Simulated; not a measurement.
**ScB2 under pressure: fit and missing row**

ScB2, P6/mmm, a = 3.143 Å, c = 3.525 Å. The structure is a COD entry; whether it is the stable form wasn't checked. The program: r2SCAN, PAW, 500 eV, Γ-centred 18×18×12 mesh on 3 atoms, Gaussian smearing 0.10 eV; no spin polarisation. Cell and atoms are relaxed at each pressure, and no other structure is tried, so the rows at high pressure may lie past a change of phase.

| V (Å³/atom) | P (GPa) |
| --- | --- |
| 8.620 | 40.00 |
| 9.210 | 20.07 |
| 9.588 | 10.05 |
| ? | 5.03 |
| 9.950 | 2.00 |
| 10.049 | 0.02 |
| 10.156 | -2.00 |

**Question.** Take V0 = 10.049 Å³/atom, count pressures from its P0 = 0.02 GPa, fit the third-order Birch–Murnaghan form to the other rows, and predict the missing volume.

**Answer.** With the Eulerian strain f = ½[(V0/V)^(2/3) − 1] and y = (P − P0)/[3f(1 + 2f)^(5/2)], the form is the line y = B0 + 1.5 B0 (B0′ − 4) f. Rows (f, y): 0.05383, 191.7; 0.02992, 193.2; 0.01590, 194.4; 0.00331, 196.1; -0.00352, 194.7. Means f = 0.01989, y = 194.02; Σ(Δf)² = 0.002091, ΣΔfΔy = -0.1389; the slope is their ratio. y = 195.3 − 66.41 f GPa, so B0 = 195.3 GPa and B0′ = 4 + 2 × (-66.41)/(3 × 195.3) = 3.77. P = 5.03 GPa is met at f = 0.00823 (y = 194.75), so V = V0 (1 + 2f)^(−3/2) = 9.806 Å³/atom. The run gave 9.806 Å³/atom, the same to the digits shown.

Cost: 7 of the runs behind this (inputs of 3 atoms) took 41 to 54 s of wall time each (median 42 s), on one thread of Arm Neoverse V1 or Arm Neoverse V2. For example: r2SCAN cell relaxation, 47 s. Launch command: `dft run input.yaml --threads 1 --pin off --max-ram 2560MiB --backend cpu --events-out ev --progress --plain --runs-dir out`. The hosts were shared, and the program was a development build.
